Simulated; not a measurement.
## How far is PAW off for NbRh?

```
Nb Rh
1.0
     2.84200    0.00000    0.00000
     0.00000    2.84200    0.00000
     0.00000    0.00000    3.80900
Nb Rh
1 1
Direct
  0.00000 0.00000 0.00000
  0.50000 0.50000 0.50000
```

Atom numbers follow the list: Nb1, Rh2.

The cell comes from COD entry 2310202, which wasn't checked; take it as a given geometry.

Levels of theory: DFT, PBE, PAW with the program's default frozen-core files, scalar-relativistic; DFT, PBE, all-electron PAW with datasets made for the crystal, scalar-relativistic; DFT, PBE, all-electron LAPW, scalar-relativistic.

For PAW: a Γ-centred 14×14×11 k mesh, Fermi–Dirac smearing of 0.05 eV, cutoff 420 eV, no spin polarisation. The crystal-made all-electron datasets (AE datasets) take a cutoff of 280 eV at this cell. LAPW targets a basis error of 1 meV/atom. The runs share mesh, smearing and spin set-up. Plane-wave (PAW) pressures include the program's estimate of the Pulay term.

Stress and pressure are positive in compression.

No spin–orbit coupling: at heavy atoms the gradients can be off by tens of per cent for that reason.

In a metal, gradients converge slowly with the k mesh: the values move by tens of per cent from one mesh to another, at times in sign, so only the comparison on one mesh counts.

Levels count from the Fermi level.

```json
{"quantity": "pressure (GPa)", "PAW": "7.59", "AE datasets": "7.60", "LAPW": "7.60"}
{"quantity": "stress xx (GPa)", "PAW": "6.89", "AE datasets": "6.91", "LAPW": "6.90"}
{"quantity": "stress zz (GPa)", "PAW": "8.99", "AE datasets": "9.00", "LAPW": "8.99"}
{"quantity": "highest filled level at X (eV)", "PAW": "-1.317", "AE datasets": "-1.316", "LAPW": "-1.316"}
{"quantity": "lowest empty level at X (eV)", "PAW": "1.240", "AE datasets": "1.240", "LAPW": "1.240"}
{"quantity": "highest filled level at Z (eV)", "PAW": "-0.541", "AE datasets": "-0.541", "LAPW": "-0.541"}
{"quantity": "lowest empty level at Z (eV)", "PAW": "1.310", "AE datasets": "1.308", "LAPW": "1.308"}
{"quantity": "highest filled level at A (eV)", "PAW": "-1.313", "AE datasets": "-1.312", "LAPW": "-1.312"}
{"quantity": "lowest empty level at A (eV)", "PAW": "0.547", "AE datasets": "0.547", "LAPW": "0.547"}
{"quantity": "field gradient Vzz at Nb1 (10²¹ V/m²)", "PAW": "-1.45", "AE datasets": "-1.42", "LAPW": "–"}
{"quantity": "field gradient Vzz at Rh2 (10²¹ V/m²)", "PAW": "3.23", "AE datasets": "3.27", "LAPW": "–"}
```

PAW's pressure differs from the LAPW value by about 0.01 GPa or less. Datasets made for the crystal and LAPW share parts of one code, so their agreement isn't an independent check.

Cost: 3 timed runs behind this (inputs of 2 atoms) needed 20 to 81 s of wall time each, on one thread of Arm Neoverse V1. Launch command: `dft run input.yaml --threads 1 --pin off --max-ram 2048MiB --backend cpu --events-out ev --progress --plain --runs-dir out`. The hosts were shared with other jobs. The program was a development build.
